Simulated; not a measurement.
NbRu3: the effect of functional

NbRu3:

```xyz
4
Lattice="3.8851 0.0000 0.0000 0.0000 3.8851 0.0000 0.0000 0.0000 3.8851" Properties=species:S:1:pos:R:3 pbc="T T T"
Ru    1.9426    0.0000    1.9426
Ru    1.9426    1.9426    0.0000
Ru    0.0000    1.9426    1.9426
Nb    0.0000    0.0000    0.0000
```

The cell comes from a database or a generator and needn't be the stable form of this composition.

Alike in all runs:

| Item | Value |
| --- | --- |
| Program | unnamed code |
| Task | projected density of states |
| Potentials or basis | built-in PAW |
| k mesh | 4 × 4 × 4 |
| Occupations | fermi-dirac, width 0.05 eV |
| Spin | no spin polarisation |

Question: One run gave: pressure -10.5 GPa. Which functional did it use?
A. HSE06
B. PBEsol
C. PBE0
D. r2SCAN0
E. r2SCAN

Answer: D.

```csv
functional,cutoff,pressure (GPa)
LDA,420 eV (not typed: the program's choice for these potentials),-11.8
PBEsol,420 eV (not typed: the program's choice for these potentials),-6.5
r2SCAN,500 eV (not typed: the program's choice for these potentials),-2.2
HSE06,420 eV (not typed: the program's choice for these potentials),-7.6
PBE0,420 eV (not typed: the program's choice for these potentials),-7.7
r2SCAN0,500 eV (not typed: the program's choice for these potentials),-10.5
```

Caveats: all runs use coarse meshes; the PAW data sets come from PBE, with cores solved anew for the run's functional, which leaves a small shift of forces and pressure; the density of states is complete only up to the lowest level of the last band computed; the thresholds are loose for stress (some runs).

Run times: 6 timed runs behind this (inputs of 4 atoms) took 2.3 to 41 s of wall time each (median 14 s), on 2 threads of Arm Neoverse V1. Launch command: `dft run input.yaml --threads 2 --pin off --max-ram 5632MiB --backend cpu --events-out ev --progress --plain --runs-dir out`. The hosts were shared with other jobs. The program was a development build.
